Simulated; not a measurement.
Runs of the program on Ti2O. Symmetry: P-3m1, No. 164, trigonal system. Conventional cell: a = 2.919 Å, b = 2.919 Å, c = 4.713 Å, α = 90.00°, β = 90.00°, γ = 120.00°. Ti (site symmetry 3m) has 3 O at 2.14 Å as nearest neighbours. Around O (site symmetry -3m) lie 6 Ti at 2.14 Å.

| task | level | potentials or basis | spin | cell | k mesh | cutoff (eV) | smearing | driver | conventional | other keys | gap on the mesh (eV) | pressure (GPa) | largest force (eV/Å) |
| --- | --- | --- | --- | --- | --- | --- | --- | --- | --- | --- | --- | --- | --- |
| density of states | BLYP+D3(BJ) | SPMS NC | off | volume scaled by 0.8 | 11 × 11 × 6 | 1034 | fermi-dirac 0.01 eV | chain | yes | - | none | 74.8 | 0.45 |
| Wannier functions | RPBE | JTH PAW | collinear, program default start | as given | 10 × 10 × 6 | 1380 | fermi-dirac 0.025 eV | chain | - | magnetization = spin_polarized True; scf.initial_density.chi_scale = 0 | none | - | - |
| density of states | BLYP+D3(BJ) | SPMS NC | off | volume scaled by 0.8 | 11 × 11 × 6 | 1034 | fermi-dirac 0.01 eV | - | - | - | none | 74.8 | 0.45 |
| relaxation of cell and atoms | r2SCAN+D3(BJ)+ATM | built-in PAW | off | relaxed | 10 × 10 × 6 | 500 | methfessel-paxton 0.1 eV | chain | - | - | - | 0.0 | - |
| single point | LDA | built-in PAW | off | as given | 10 × 10 × 6 | 420 | methfessel-paxton 0.1 eV | calculator | - | basis.ecutrho_ratio = 12 | - | (a) | 1.44 |

**Question.** Estimate the missing entries.

**Answer.** (a) -1.8.

Caveats: the potentials were made for another functional, which shifts forces and pressure (some runs); semilocal functionals often make such compounds metallic where correlation or magnetic order opens a gap, which also shifts bond lengths (some runs); pairwise dispersion overbinds metals, which lowers pressure and volume (some runs); some levels weren't fully converged (some runs); the PAW data sets were made with another functional, which shifts forces and pressure a little (some runs); forces of over 1 eV/Å show positions far from the minimum, so gaps and moduli don't describe the material at rest (some runs).

A gap of «none» marks a metal or a gap under the smearing width.

Timing: 5 timed runs behind this (inputs of 3 atoms) took 1.9 to 17 s of wall time each (median 6.1 s), on 2 threads of Intel Xeon 6975P-C (Granite Rapids). Among them: LDA single point, 1.9 s. The hosts were shared with other jobs. The program was a development build.
